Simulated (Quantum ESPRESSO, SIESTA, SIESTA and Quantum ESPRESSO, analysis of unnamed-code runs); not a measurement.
**V_P in BP (F-43m): how far do the levels depend on the basis and the program? (SIESTA and Quantum ESPRESSO)**

We place the charge-transition levels of V_P in BP (F-43m) with atom-centred orbitals, then repeat the energies at other levels of method to see what holds. Model: a cell of 54 host atoms with 1 P taken out.

Main program and level: SIESTA and Quantum ESPRESSO; SIESTA numerical-orbital DFT, PBEsol, DZP basis, PseudoDojo 0.4.1 potentials converted to PSML; charged supercells in a uniform background, point-charge correction with alignment at far sites.

## (1) Set-up

The cell holds 53 atoms: 27 B and 26 P. Its edges and angles: a = 9.661 Å, b = 9.661 Å, c = 9.661 Å, α = 60.0°, β = 60.0°, γ = 60.0°. It derives from BP (space group F-43m). Nearest the centre at fractional (0.250, 0.583, 0.583): B34 at 1.97 Å, B28 at 1.97 Å, B32 at 1.97 Å, B16 at 1.97 Å, P27 at 3.22 Å, P4 at 3.22 Å, P45 at 3.22 Å, P8 at 3.22 Å.

As a file:

```xyz
53
Lattice="0.0000 6.8314 6.8314 6.8314 0.0000 6.8314 6.8314 6.8314 0.0000" Properties=species:S:1:pos:R:3 pbc="T T T"
B     0.0000    0.0000    0.0000
P     3.4157    3.4157    3.4157
B     2.2771    2.2771    0.0000
P     5.6928    5.6928    3.4157
B     4.5542    4.5542    0.0000
P     7.9699    7.9699    3.4157
B     2.2771    0.0000    2.2771
P     5.6928    3.4157    5.6928
B     4.5542    2.2771    2.2771
B     6.8313    4.5542    2.2771
P    10.2470    7.9699    5.6928
B     4.5542    0.0000    4.5542
P     7.9699    3.4157    7.9699
B     6.8313    2.2771    4.5542
P    10.2470    5.6928    7.9699
B     9.1085    4.5542    4.5542
P    12.5242    7.9699    7.9699
B     0.0000    2.2771    2.2771
P     3.4157    5.6928    5.6928
B     2.2771    4.5542    2.2771
P     5.6928    7.9699    5.6928
B     4.5542    6.8313    2.2771
P     7.9699   10.2470    5.6928
B     2.2771    2.2771    4.5542
P     5.6928    5.6928    7.9699
B     4.5542    4.5542    4.5542
P     7.9699    7.9699    7.9699
B     6.8313    6.8313    4.5542
P    10.2470   10.2470    7.9699
B     4.5542    2.2771    6.8313
P     7.9699    5.6928   10.2470
B     6.8313    4.5542    6.8313
P    10.2470    7.9699   10.2470
B     9.1084    6.8313    6.8313
P    12.5242   10.2470   10.2470
B     0.0000    4.5542    4.5542
P     3.4157    7.9699    7.9699
B     2.2771    6.8313    4.5542
P     5.6928   10.2470    7.9699
B     4.5542    9.1085    4.5542
P     7.9699   12.5242    7.9699
B     2.2771    4.5542    6.8313
P     5.6928    7.9699   10.2470
B     4.5542    6.8313    6.8313
P     7.9699   10.2470   10.2470
B     6.8313    9.1084    6.8313
P    10.2470   12.5242   10.2470
B     4.5542    4.5542    9.1085
P     7.9699    7.9699   12.5242
B     6.8313    6.8313    9.1084
P    10.2470   10.2470   12.5242
B     9.1084    9.1084    9.1084
P    12.5242   12.5242   12.5242
```

Known beforehand: the electronic dielectric constant, 9.44, and the static one, 9.57, from a response run on this crystal (DFPT, PBEsol, Quantum ESPRESSO) at that run's own cell.

The cell's shortest repeat is 9.7 Å.

The primitive cell was relaxed at this level beforehand, to 23.61 Å³.

The defect-free supercell was relaxed beforehand, from displaced atoms: they ended at most 0.01 Å from the sites they started about, so the symmetric structure holds.

## (2) Band edges

Levels are counted from the valence top, which comes from the unit cell, dense mesh; the energy of the host comes from the defect-free supercell at the defects' own k-points, so that the host's part of the sampling error cancels.

The input, host.fdf:

```
SystemName                      BP
SystemLabel                     host
NumberOfSpecies                 2
NumberOfAtoms                   2
%block ChemicalSpeciesLabel
  1    5 B
  2   15 P
%endblock ChemicalSpeciesLabel
LatticeConstant                 1.0 Ang
%block LatticeVectors
    -0.000003000     2.277117000     2.277117000
     2.277117000    -0.000003000     2.277117000
     2.277117000     2.277117000    -0.000003000
%endblock LatticeVectors
AtomicCoordinatesFormat         Fractional
%block AtomicCoordinatesAndAtomicSpecies
    -0.000003733    -0.000003733    -0.000003733  1
     0.750003678     0.750003678     0.750003678  2
%endblock AtomicCoordinatesAndAtomicSpecies
%block kgrid.MonkhorstPack
   12   0   0  0.00
    0  12   0  0.00
    0   0  12  0.00
%endblock kgrid.MonkhorstPack
XC.Functional                   GGA
XC.Authors                      PBEsol
PAO.BasisSize                   DZP
PAO.EnergyShift                 0.005 Ry
Mesh.Cutoff                     300 Ry
OccupationFunction              FD
ElectronicTemperature           0.01 eV
MaxSCFIterations                150
SCF.MustConverge                true
SCF.Mixer.Method                Pulay
SCF.Mixer.Weight                0.2
SCF.Mixer.History               10
SCF.DM.Tolerance                1.0e-4
SCF.H.Tolerance                 1.0e-3 eV
WriteForces                     true
Charge.Mulliken                 end
```

Run with:

```bash
> OMP_NUM_THREADS=1 siesta host.fdf > host.out
```

The log of the run:

```text
Version         : 5.4.2

                           ***********************
                           *  WELCOME TO SIESTA  *
                           ***********************

[...]
reinit: Reading from file host.fdf

reinit: -----------------------------------------------------------------------
reinit: System Name: BP
reinit: -----------------------------------------------------------------------
reinit: System Label: host
reinit: -----------------------------------------------------------------------

initatom: Reading input for the pseudopotentials and atomic orbitals ----------
Species number:   1 Atomic number:    5 Label: B
Species number:   2 Atomic number:   15 Label: P

[... pseudopotential checks and orbital generation ...]

prinput: Basis input

PAO.BasisType split

%block ChemicalSpeciesLabel
    1    5 B                       # Species index, atomic number, species label
    2   15 P                       # Species index, atomic number, species label
%endblock ChemicalSpeciesLabel

%block PAO.Basis                 # Define Basis set
# WARNING: This information might be incomplete!
[...]
(Free)E + p*V (eV/cell)     -268.8399
Target enthalpy (eV/cell)     -268.8331
[...]
siesta: Final energy (eV):
siesta:  Band Struct. =     -95.648576
siesta:       Kinetic =     123.568275
siesta:       Hartree =      16.654660
siesta:         Exch. =     -78.793636
siesta:         Corr. =     -10.728831
siesta:   Exch.-corr. =     -89.522468
siesta:  Ion-electron =    -151.401772
siesta:       Ion-ion =    -168.131831
siesta:         Total =    -268.833135
siesta:         Fermi =      -4.924779
[...]
siesta: Stress tensor (static) (eV/Ang**3):
siesta:     0.000284   -0.000013   -0.000013
siesta:    -0.000013    0.000284   -0.000013
siesta:    -0.000013   -0.000013    0.000284
[...]
siesta: Cell volume =         23.614942 Ang**3
[...]
siesta: Pressure (static):
siesta:                Solid            Molecule  Units
siesta:          -0.00000310         -0.00000195  Ry/Bohr**3
siesta:          -0.00028447         -0.00017932  eV/Ang**3
siesta:          -0.45577181         -0.28729665  kBar
[...]
mulliken: Qtot =        8.000

Mulliken Atomic Populations:
Atom #   charge [q] valence [e]  Species
     1    -0.480469    3.480469  B
     2     0.480469    4.519531  P
 Total     0.000000

Job completed
```

Run time: 21 s. Hardware: 1 MPI rank of Arm Neoverse V2, shared host; peak memory 0.19 GiB.

The gap at this level is 1.15 eV.

Test of the sampling: at one point at (¼, ¼, ¼) the host's energy lies 152 meV an atom above its value on the primitive cell's dense mesh, too far, so all defect runs take a 2×2×2 mesh.

(Continued in part 2 of 4.)

[Logs are printed without paths, hosts, clocks, repeated set-up lines and the standing remarks that a program may print on its own settings, such as how far it seeks lower states.]

[Hosts, paths, dates, database ids (printed as entryN), source tags and the programs' standing remarks are cut or masked in the printed files.]

[For some hosts the program warned that the k-mesh of the response run may be too coarse for force constants and the static dielectric constant; such warnings are not shown here.]

[Charge tables in the logs are Mulliken or Hirshfeld populations, whose sizes and signs can differ; where basis functions stand at a vacancy, SIESTA counts their charge against the missing atom's valence.]

[In relaxation paths of CP2K, step 0 can be the structure after the first move, since the trajectory file begins there, and the last row can be the final structure solved once more.]

[This study's Quantum ESPRESSO runs used version 7.5.]
